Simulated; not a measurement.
# WN2: Wannier functions and tight-binding models

Aim: build maximally localised Wannier functions for WN2 from several sets of trial orbitals, and check spreads and centres, and how well the models interpolate the bands. The runs, in order: PBE, anion s p, 4×4×4; PBE, metal d and anion p, disentangled, 6×6×6; HSE06, anion s p, 6×6×6; HSE06, metal d, 6×6×6 (level, trial orbitals, Wannier mesh).

Computed with an electronic-structure code (plane waves, PAW, unless a step's input says otherwise).

2 further runs of the same task are left out: 2 that didn't finish.

## Step 1: Starting point

The structure is trigonal, space group R-3m (No. 166). The conventional cell has a = 3.004 Å, b = 3.004 Å, c = 14.216 Å, α = 90.00°, β = 90.00°, γ = 120.00°. W (site symmetry -3m) is surrounded by 6 N at 2.02 Å. N (site symmetry 3m) is surrounded by 3 W at 2.02 Å.

As a file:

```xyz
3
Lattice="1.5021 0.8673 4.7387 -1.5021 0.8673 4.7387 0.0000 -1.7345 4.7387" Properties=species:S:1:pos:R:3 pbc="T T T"
W     0.0000    0.0000    0.0000
N     0.0000    0.0000    3.7117
N     0.0000    0.0000   10.5044
```

Cell and atoms come from an earlier r2SCAN+rVV10 relaxation. No spin polarisation is used; should the compound be magnetic, its bands and low-energy spectrum would differ. No run includes spin-orbit coupling, which matters for W.

## Step 2: PBE, anion s p, 4×4×4

input.yaml reads:

```yaml
crystal:
  lattice:
    - [1.5021475338, 0.867265283, 4.7386986538]
    - [-1.5021475338, 0.867265283, 4.7386986538]
    - [0.0, -1.734530566, 4.7386986537]
  atoms:
    - { symbol: W, position: [0.0, 0.0, 0.0] }
    - { symbol: "N", position: [0.2610900825, 0.2610900825, 0.2610900825] }
    - { symbol: "N", position: [0.7389099175, 0.7389099175, 0.7389099175] }
kpoints:
  mp_grid: { grid: [8, 8, 8] }
  band_path:
    path:
      - [[0.0, 0.0, 0.0], [0.5, 0.5, 0.5], [0.8110030372713, 0.1889969627287, 0.5]]
      - [[0.5, -0.1889969627287, 0.1889969627287], [0.5, -1.683479163749e-16, -2.686820136547e-16], [0.0, 0.0, 0.0], [0.3444984813643, -0.3444984813643, -5.943620984148e-18]]
      - [[0.6555015186357, -7.056476598702e-17, 0.3444984813643], [0.5, 3.901351142289e-17, 0.5], [0.0, 0.0, 0.0]]
    npoints: 10
hamiltonian:
  xc: pbe
scf:
  occupations: { method: fermi_dirac, width: 0.02 }
  n_extra_bands: 6
output:
  forces: false
  stress: false
  eigenvalues: true
  wannier:
    kmesh: [4, 4, 4]
    projections: [{ species: "N", l: s, shell: 2 }, { species: "N", l: p, shell: 2 }]
    minimise: true
    write_hr: true
    conv_tol: 1.0e-08
    max_iter: 3000
  write_density: true
  write_potential: true
  elf: true
  volumetric_format: npy
```

On the command line:

```bash
dft run input.yaml --threads 4 --pin off --max-ram 3686MiB --backend cpu --events-out ev --progress --plain --runs-dir out
```

The log of the run:

```text
Warning: RAYON_NUM_THREADS=4 ignored (pool sized by the plan → 4); use --threads N
basis.fft_grid_basis auto: the FFT boxes are laid along the combinations [[1, -1, 0], [0, 1, 0], [0, -1, 1]] of the cell's own vectors, 3.004, 5.046 and 3.004 Å long. The dense box has 24×36×24 points. Along the cell's own vectors, as sized, it would have 36×36×36, 2.25 times as many. Of the 12 symmetry operations that the crystal satisfies within crystal.symmetry.tolerance (time reversal apart; of a slab, those that keep its plane) the dense box along the cell's own vectors carries 12, and the one as laid loses 8 of those. basis.fft_grid_basis: typed keeps the cell's own vectors: state it where this run's energies or levels are differenced outside the engine with another run's, or held beside a run that keeps those vectors. Those combinations have planes normal to reciprocal vector 3, as the cell's own vectors have. Each planar average written beside output.write_density, output.write_potential has a row for each plane of the box: 24. The volumetric files lie along those combinations, not along the cell's own vectors: a cube or XSF file states them, and fields.json those of NumPy files.
scf.n_extra_bands = 6 over 12 filled bands (N_el = 24.0): the run solves 18 bands
Engine: dft, aarch64-unknown-linux-gnu
Pseudopotentials: kind: paw
Pseudopotential: W, paw, valence charge 14, recommended cutoff 420 eV (normal), W.paw
Pseudopotential: N, paw, valence charge 5, recommended cutoff 420 eV (normal), N.paw
Functional definition: PBE
  parameter kappa = 0.804
  parameter beta = 0.06672455060314922
  exchange = pbe_x(kappa = kappa, mu = beta*pi^2/3)
  correlation = pbe_c(beta = beta)
Crystal: 3 atoms, lattice volume = 37.040 Å³
Basis set: ecut = 420 eV, 693 PW (Γ), FFT grids on a1−a2, a2, −a2+a3
Bands: 18, of which v1, the nominal top of the filled ones, is band 12 counted from 1 (11 counted from 0)
Symmetry: 12 space group operations
Space group: R-3m (ITA 166), of the structure as read, at distance tolerance 3.3e-5 Å
k-points: 65 of 512
Non-local potential: W, projectors of the file, l = 0: 3, l = 1: 2, l = 2: 2, l = 3: 1
Non-local potential: N, projectors of the file, l = 0: 2, l = 1: 2, l = 2: 1
PAW form: soft (Blöchl's): semilocal exchange-correlation on the pseudo side does not see the compensation charge
PAW one-centre angular grid: W, 590 points (default); XC on 64 Gauss nodes
PAW one-centre angular grid: N, 110 points (default); XC on 64 Gauss nodes
Initial density: superposition of atomic densities (neutral atoms: chi_scale 0, normalization atom), corrected by the library's trained network
Initial wavefunctions: pseudopotential atomic-orbital guess
Functional: x = pbe(κ = 0.804, μ = 0.2195149727645171), c = pbe(β = 0.06672455060314922)
SCF iter   1: F=—  HF=-11152.381937 eV  |F-HF|=—  |Δ(HF+E_count)|=         —  Δρ=1.09e-2  dr2=5.42e-2  ethr=1.77e-3  ⟨swp⟩=6.1  Hψ=6439  notcnv=0
preconditioner: auto → none  [insulator: Δε(μ)=0.213 eV  Ē_g=11.844 eV  σ=0.020 eV  W_gap=0.99  n_scr=8 (ndim 8)  ℏωp=24.4 eV  f_vac=0.065  D(μ)=0.01/eV (n_scr^D=0)  ε∞_Penn≈5.2]
SCF iter   2: F=—  HF=-11152.387049 eV  |F-HF|=—  |Δ(HF+E_count)|=   5.11e-3  Δρ=1.51e-2  dr2=1.18e-1  ethr=2.26e-4  ⟨swp⟩=2.5  Hψ=2355  notcnv=0  defer=63
preconditioner: auto → LDOS  [insulator: Δε(μ)=0.075 eV  Ē_g=11.757 eV  σ=0.020 eV  W_gap=0.51  n_scr=8 (ndim 8)  ℏωp=24.4 eV  f_vac=0.062  D(μ)=1.27/eV (n_scr^D=8)  ε∞_Penn≈5.3  β→1.0]
SCF iter   3: F=—  HF=-11152.370801 eV  |F-HF|=—  |Δ(HF+E_count)|=   1.62e-2  Δρ=2.19e-3  dr2=6.26e-4  ethr=2.26e-4  ⟨swp⟩=2.1  Hψ=1735  notcnv=0  defer=63
SCF iter   4: F=—  HF=-11152.370928 eV  |F-HF|=—  |Δ(HF+E_count)|=   1.28e-4  Δρ=6.08e-4  dr2=1.26e-4  ethr=2.61e-6  ⟨swp⟩=2.0  Hψ=1772  notcnv=0  defer=63
SCF iter   5: F=—  HF=-11152.370926 eV  |F-HF|=—  |Δ(HF+E_count)|=   1.88e-6  Δρ=1.97e-4  dr2=1.25e-5  ethr=5.25e-7  ⟨swp⟩=2.0  Hψ=1464  notcnv=0  defer=63
SCF iter   6: F=—  HF=-11152.370928 eV  |F-HF|=—  |Δ(HF+E_count)|=   1.98e-6  Δρ=2.88e-5  dr2=3.06e-7  ethr=5.22e-8  ⟨swp⟩=2.4  Hψ=1616  notcnv=0  defer=63
SCF iter   7: F=-11152.370928 eV  HF=-11152.370928 eV  |F-HF|=7.51e-8  |Δ(HF+E_count)|=   3.39e-8  Δρ=1.41e-5  dr2=8.92e-8  ethr=4.17e-10  ⟨swp⟩=7.7  Hψ=4059  notcnv=0
SCF 1 converged in 7 iterations: F = -11152.370928 eV  dr2 = 8.92e-8
NSCF: frozen V_eff on 73 k-points
NSCF: frozen V_eff on 16 k-points
the Wannier pass solved 16 of the 64 points of its mesh, and has the states at the others by symmetry: states obtained by the crystal's operations at points that were solved too leave a residual of 3.61e-13 eV (read by the count's bands and the next), within 8.33e-6 eV
SCF converged after 7 iterations
Free energy (F): -11152.370928 eV
Harris-Foulkes:  -11152.370928 eV  (|F-HF|=7.51e-8)
Internal energy: -11152.370445 eV  (E = F + TS)
E sigma→0 (E₀):  -11152.370687 eV
Entropy (-TS):   -0.000483 eV (-0.161 meV/atom)
Fermi energy:    11.501506 eV
--- Per-component energies (eV) ---
  E_band       = -214.426789
  E_kinetic    = 708.555716
  E_local      = -1758.353699  (includes V_loc(G=0)·N_el)
  E_nonlocal   = 89.846021
  E_hartree    = 648.329004
  E_xc         = -386.001879
  E_vxc        = -389.862756  (∫ρ·V_xc dr)
  E_paw        = -8815.470893  (= ΣΔE_a)
  E_vpaw       = -161.274414  (= ΣTr[D̂ρ^β])
  E_aug_tail   = 0.000104  (compensation charges beyond the density's cutoff)
  E_ewald      = -1639.274818
  E_smearing   = -0.000483  (= −TS)
  E_closure    = 0.000000  (closes the sum)
  Σ components = -11152.370928   (vs F -11152.370928, Δ=0.00e0)
--- Band table (eV; the first three rows and the last of 65) ---
  k-point 0: bands = ["-63.8114", "-28.0102", "-27.8133", "-27.8133", "-5.1576", "-1.3000", "4.9879", "5.3221", "5.3221", "11.0538", "11.1360", "11.1360", "11.5462", "11.5462", "14.8646", "19.0353", "19.5126", "19.5126"]
  k-point 1: bands = ["-63.8055", "-27.9932", "-27.9158", "-27.8356", "-4.7866", "-1.6346", "5.2430", "5.5711", "5.6002", "9.4473", "10.0212", "11.2028", "12.5279", "12.7856", "14.9135", "18.5606", "19.3543", "19.8195"]
  k-point 2: bands = ["-63.7913", "-28.1571", "-27.9511", "-27.8889", "-3.9113", "-2.2240", "5.4190", "6.1906", "6.6071", "7.6040", "9.3126", "11.1033", "12.9413", "13.7853", "14.9664", "17.9733", "19.2021", "21.5039"]
  k-point 64: bands = ["-63.8114", "-28.0115", "-27.8133", "-27.8133", "-4.9939", "-1.7051", "5.3454", "5.3454", "6.2083", "9.2709", "11.0490", "11.0490", "11.5687", "11.5687", "14.9112", "19.5440", "19.5440", "20.9908"]
Wannier search: line search 1 of at most 3000: gauge-dependent spread (as the search counts it) 2.6020955 Å², largest recent change 4.2e-1 Å² and fall left 2.9e-2 Å² against conv_tol 1.0e-8 Å², 0 stops escaped
```

It took 1.6 s on 4 threads of Arm Neoverse V1, shared host; peak memory 0.34 GiB.

wannier.win, as written (k points left out):

```
! dft wannier90 interface
! projections by site (counted from 0) and shell: 1 2S, 2 2S, 1 2P, 2 2P
! states of the run's bands (counted from 1): 5-12
! their least projectability: 0.5386
num_bands = 8
num_wann  = 8
num_iter  = 2000
conv_tol = 1e-8
conv_window = 5
guiding_centres = true
ws_search_size = 3 2 2
write_hr = true

begin unit_cell_cart
Ang
  1.502147533798301  0.867265282909915  4.7386986537833335
  -1.502147533798301  0.867265282909915  4.7386986537833335
  0.0  -1.7345305660930281  4.7386986537333335
end unit_cell_cart

begin atoms_frac
W  0.0  0.0  0.0
N  0.2610900825  0.2610900825  0.2610900825
N  0.7389099175  0.7389099175  0.7389099175
end atoms_frac

mp_grid = 4 4 4
```

wannier.win names the bands that the functions span: 5-12 (counted from 1; 12 are filled).

The head of wannier.spreads.toml:

```toml
omega_i_ang2 = 8.733802482677717
omega_d_ang2 = 0.04953362657471682
omega_od_ang2 = 1.6531569434747746
omega_total_ang2 = 10.436493052727208
least_projectability = 0.5386159924112891
b_vectors_match_mmn = true
n_iter = 35
converged = true
rejected_fitted_steps = 2
```

The functions (centres in Å, on-site energies from the top of the filled bands):

```tsv
n	x	y	z	spread (Å²)	on-site (eV)	nearest atoms	distance (Å)
1	0.397	0.229	3.832	1.220	-6.515	N2	0.47
2	0.397	-0.229	10.384	1.220	-6.515	N3	0.47
3	0.000	0.000	4.265	1.559	-5.912	N2	0.55
4	-0.397	0.229	3.832	1.220	-6.515	N2	0.47
5	0.000	-0.459	3.832	1.220	-6.515	N2	0.47
6	0.000	0.000	9.951	1.559	-5.912	N3	0.55
7	-0.397	-0.229	10.384	1.220	-6.515	N3	0.47
8	0.000	0.459	10.384	1.220	-6.515	N3	0.47
```

The largest hoppings ⟨m, 0|H|n, R⟩, one of each Hermitian pair (signs follow the phases of the functions):

```tsv
m	n	R	distance (Å)	t (eV)
3	5	0 0 0	0.63	2.618
3	4	0 0 0	0.63	2.618
6	7	0 0 0	0.63	-2.618
6	8	0 0 0	0.63	2.618
2	6	0 0 0	0.63	2.618
1	3	0 0 0	0.63	-2.618
4	5	0 0 0	0.79	-2.567
7	8	0 0 0	0.79	2.567
2	7	0 0 0	0.79	2.567
1	5	0 0 0	0.79	2.567
2	8	0 0 0	0.79	-2.567
1	4	0 0 0	0.79	2.567
1	7	1 -1 -1	3.13	1.157
8	5	1 1 -1	3.13	1.157
```

Interpolated bands at the corners of the path, eV from the top of the filled bands:

```tsv
point	e1	e2	e3	e4	e5	e6	e7	e8
Γ	-16.62	-12.77	-6.48	-6.14	-6.14	-0.41	-0.33	-0.33
T	-16.46	-13.17	-6.12	-6.12	-5.26	-2.20	-0.42	-0.42
H_2	-14.15	-13.87	-5.63	-5.51	-4.43	-2.99	-2.66	-1.38
H_0	-14.15	-13.87	-5.63	-5.51	-4.43	-2.99	-2.66	-1.38
L	-15.11	-13.00	-7.19	-5.00	-4.01	-3.22	-1.42	-1.34
Γ	-16.62	-12.77	-6.48	-6.14	-6.14	-0.41	-0.33	-0.33
S_0	-14.08	-13.93	-5.65	-5.35	-4.53	-2.96	-2.67	-1.48
S_2	-14.08	-13.93	-5.65	-5.35	-4.53	-2.96	-2.67	-1.48
F	-15.04	-13.08	-7.45	-4.91	-3.60	-3.09	-1.60	-0.96
Γ	-16.62	-12.77	-6.48	-6.14	-6.14	-0.41	-0.33	-0.33
```

Along the path each interpolated band stays within 0.02, 0.02, 0.19, 0.13, 0.22, 0.37, 0.48, 0.42 eV of the nearest computed level, from the lowest band up.

Axes a, b and c in the maps are those of this run's conventional cell (a, b, c = 3.004, 3.004, 14.216 Å).

Density in a lattice plane of the grid's cell (edges 3.00 and 14.22 Å, at 0.000 of the third edge), which holds W and N.

Ten even steps from '0' (0.01 e/Å³) to '9' (4.55 e/Å³):
```
521112
000000
000000
100000
740004
421112
001210
001110
000000
000000
000000
001110
001210
421112
740004
100000
000000
000000
521112
791019
```
Columns run along the first of these edges and rows up along the second, over one cell in 6 and 20 even steps from the bottom left corner. Atoms in the plane (fractional): W at (0.00, 0.00), N at (0.00, 0.26), N at (0.00, 0.74).

ELF in the same plane.

Values, 12 rows by 6 columns:
```
0.09 0.19 0.61 0.75 0.61 0.19
0.16 0.07 0.02 0.02 0.02 0.07
0.21 0.78 0.61 0.13 0.61 0.78
0.53 0.32 0.18 0.34 0.18 0.32
0.03 0.17 0.61 0.76 0.61 0.17
0.00 0.01 0.02 0.03 0.02 0.01
0.03 0.17 0.61 0.76 0.61 0.17
0.53 0.32 0.18 0.34 0.18 0.32
0.21 0.78 0.61 0.13 0.61 0.78
0.16 0.07 0.02 0.02 0.02 0.07
0.09 0.19 0.61 0.75 0.61 0.19
0.00 0.67 0.20 0.23 0.20 0.67
```
Columns run along the first of these edges and rows up along the second, over one cell in 6 and 12 even steps from the bottom left corner. Atoms in the plane (fractional): W at (0.00, 0.00), N at (0.00, 0.26), N at (0.00, 0.74).

Both are smooth fields of the valence electrons: close to the nuclei they are not physical.

The highest ELF values outside the cores: 0.85 beside N, off the lines to its neighbours, 0.7 Å from N.

(Continued in part 2 of 3.)
